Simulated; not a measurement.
Put Ti3Sn in P6/mmm (No. 191): Ti on 3g; Sn on 1b.

All numbers below come from DFT PBE, scalar-relativistic, plane waves, PAW. Cutoff 420 eV, Γ-centred mesh, Gaussian smearing, no spin polarisation.

Formation energies are uncorrected and refer to the elements' standard structures at the same level. The references include grey tin.

**Question.** Predict the relaxed structure.

**Answer.**

Space group P6/mmm (No. 191). a = 5.657 Å, b = 5.657 Å, c = 2.875 Å, α = 90.00°, β = 90.00°, γ = 120.00°
```tsv
atom	site	symmetry	x	y	z
Ti	3g	mmm	0.5000	0.0000	0.5000
Sn	1b	6/mmm	0.0000	0.0000	0.5000
```

Around Ti lie 2 Sn at 2.83 Å and 6 Ti at 2.83–2.87 Å; Sn is surrounded by 6 Ti at 2.83 Å and 2 Sn at 2.87 Å. Another local minimum with the same sites may exist.

**Question.** And its energy and gap?

**Answer.** The formation energy is +0.29 eV/atom. The gap on the 12×12×16 mesh of the 4-atom cell is 0 eV (a metal). It can't be a ground state, since the elements alone are lower.

The last run used Gaussian smearing of 0.10 eV. Symmetry constrained the relaxation, so the result can be a saddle point. Another cell of Ti3Sn relaxed alike, in Cmcm (a Materials Project cell), lies 0.59 eV/atom lower, so this cell isn't the stable form at this level.

Wall times, where recorded: PBE single point (2 runs, 4 atoms), 3.1 to 15 s each; PBE cell relaxation (3 runs, 4 to 8 atoms), 22 s to 5.8 min each. They ran on one thread of Arm Neoverse V2. Each time covers all that its run computed. The hosts were shared with other jobs. The program was a development build.
